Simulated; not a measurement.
Structure from Materials Project entry mp-1378 (possibly hypothetical), not relaxed further.

An input for LiC: DFT, r2SCAN, all-electron PAW with datasets made for the crystal, scalar-relativistic.

```yaml
crystal:
  lattice:
    - [-1.7957648887, 2.4009908854, 2.6653780555]
    - [1.7957648887, -2.4009908854, 2.6653780555]
    - [1.7957648887, 2.4009908854, -2.6653780555]
  atoms:
    - { symbol: Li, position: [0.73930556, 0.23930556, 0.5] }
    - { symbol: Li, position: [0.26069444, 0.76069444, 0.5] }
    - { symbol: C, position: [0.86974406, 0.0, 0.86974406] }
    - { symbol: C, position: [0.13025594, 0.0, 0.13025594] }
kpoints:
  mp_grid: { grid: [10, 10, 10] }
  band_path:
    path:
      - [0.0, 0.0, 0.0]
      - [0.5, 0.5, -0.5]
      - [0.363480522, 0.636519478, -0.363480522]
      - [-0.363480522, 0.363480522, 0.363480522]
      - [0.0, 0.0, 0.0]
      - [0.452863258, -0.452863258, 0.452863258]
      - [0.547136742, 0.452863258, -0.452863258]
      - [0.5, 0.5, -0.5]
      - [0.0, 0.0, 0.0]
    npoints: 8
scf:
  occupations: { method: fermi_dirac, width: 0.02 }
hamiltonian:
  xc: r2scan
  pseudopotentials: { kind: all_electron, datasets: crystal }
output:
  forces: true
  stress: true
  eigenvalues: true
  efg: { contact_densities: true }
```

Set-up and iterations as logged by the program (the results part is left out, to be predicted):

```
hamiltonian.pseudopotentials.datasets: crystal makes datasets for this crystal and solves the spheres of its atoms anew in each pass: cutoff 720.0 eV, the density's 5040.0 eV; for an error of 0.50 meV an atom under PBE, 2.0 meV for the cell; an energy difference from a run of another recipe may be off by several times the error for the cell, under r2SCAN by more, where some 0.1 meV an atom stays at smaller errors; Li in spheres of 1.275 Å, 1 of its electrons in bands; C in spheres of 0.624 Å, 4 of its electrons in bands
band count auto-derived: 10 (N_el = 10.0; filled up to band 5; 9 by the electrons, moments and atoms)
Engine: dft
Pseudopotentials: kind: all_electron
Pseudopotential: Li, paw, valence charge 1, recommended cutoff 720 eV (normal), Koelling and Harmon's equation, gaussian nucleus
Pseudopotential: C, paw, valence charge 4, recommended cutoff 720 eV (normal), Koelling and Harmon's equation, gaussian nucleus
Functional definition: r2SCAN
  parameter k0 = 0.174
  parameter k1 = 0.065
  parameter a1 = 4.9479
  exchange = r2scan_x(k0 = k0, k1 = k1, a1 = a1)
  correlation = r2scan_c
Crystal: 4 atoms, lattice volume = 45.968 Å³
Basis set: ecut = 720 eV, 2015 PW (Γ), exchange–correlation on 144×144×144 points (27 copies of the dense FFT grid, shifted against one another)
Bands: 10, of which v1, the nominal top of the filled ones, is band 5 counted from 1 (4 counted from 0)
Symmetry: 8 space group operations
Space group: Immm (ITA 71), of the structure as read, at distance tolerance 3.6e-5 Å
k-points: 171 of 1000
Non-local potential: Li, projectors of the file, l = 0: 1, l = 1: 1
Non-local potential: C, projectors of the file, l = 0: 1, l = 1: 1
PAW form: soft (Blöchl's): semilocal exchange-correlation on the pseudo side does not see the compensation charge
PAW one-centre angular grid: Li, 302 points (default); XC on its mesh's 2095 points in the sphere
PAW one-centre angular grid: C, 302 points (default); XC on its mesh's 1813 points in the sphere
Initial density: superposition of atomic densities (neutral atoms: chi_scale 0, normalization atom)
Initial wavefunctions: pseudopotential atomic-orbital guess
Functional: x = r2scan, c = r2scan; τ floored in thin density (d = 2e-4 eV/Å³)
iter 1 solved again at ethr=6.17e-2 eV; its pass at ethr=1.00e-1 eV (dr2=6.17e0 eV) is discarded
SCF iter   1: F=—  HF=-2487.788515 eV  |F-HF|=—  |Δ(HF+E_count)|=         —  Δρ=1.06e-1  dr2=6.26e0  dr2_τ=1.22e0  ethr=6.17e-2  ⟨swp⟩=2.0  Hψ=11056  notcnv=0
iter 2 solved again at ethr=2.01e-3 eV; its pass at ethr=6.17e-2 eV (dr2=2.01e-1 eV) is discarded
SCF iter   2: F=—  HF=-2485.753772 eV  |F-HF|=—  |Δ(HF+E_count)|=    2.03e0  Δρ=3.17e-2  dr2=2.02e-1  dr2_τ=1.60e-1  ethr=2.01e-3  ⟨swp⟩=3.1  Hψ=8100  notcnv=0  defer=49
SCF iter   3: F=—  HF=-2485.798191 eV  |F-HF|=—  |Δ(HF+E_count)|=   4.44e-2  Δρ=1.24e-2  dr2=2.88e-2  dr2_τ=1.98e-3  ethr=2.01e-3  ⟨swp⟩=2.9  Hψ=3621  notcnv=0  defer=30
SCF iter   4: F=—  HF=-2485.814220 eV  |F-HF|=—  |Δ(HF+E_count)|=   1.60e-2  Δρ=8.83e-4  dr2=1.69e-4  dr2_τ=3.19e-6  ethr=2.88e-4  ⟨swp⟩=3.9  Hψ=5888  notcnv=0  defer=60
SCF iter   5: F=—  HF=-2485.815850 eV  |F-HF|=—  |Δ(HF+E_count)|=   1.63e-3  Δρ=1.77e-4  dr2=6.84e-6  dr2_τ=1.56e-5  ethr=1.69e-6  ⟨swp⟩=3.5  Hψ=6102  notcnv=0  defer=57
SCF iter   6: F=—  HF=-2485.815908 eV  |F-HF|=—  |Δ(HF+E_count)|=   5.80e-5  Δρ=3.86e-5  dr2=2.57e-7  dr2_τ=1.67e-7  ethr=6.84e-8  ⟨swp⟩=3.2  Hψ=3442  notcnv=0  defer=30
SCF iter   7: F=-2485.815909 eV  HF=-2485.815909 eV  |F-HF|=2.60e-8  |Δ(HF+E_count)|=   6.35e-7  Δρ=7.66e-6  dr2=1.40e-8  dr2_τ=1.34e-9  ethr=2.57e-9  ⟨swp⟩=3.1  Hψ=3359  notcnv=0  defer=21
```

What pressure will this run report?

0.41 GPa (positive in compression).

How large will the largest force be?

0.200 eV/Å.

Is there a band gap?

3.72 eV.

The run behind this (4 atoms in its input) took 87 s of wall time on one thread (processor not recorded). The program was a development build.
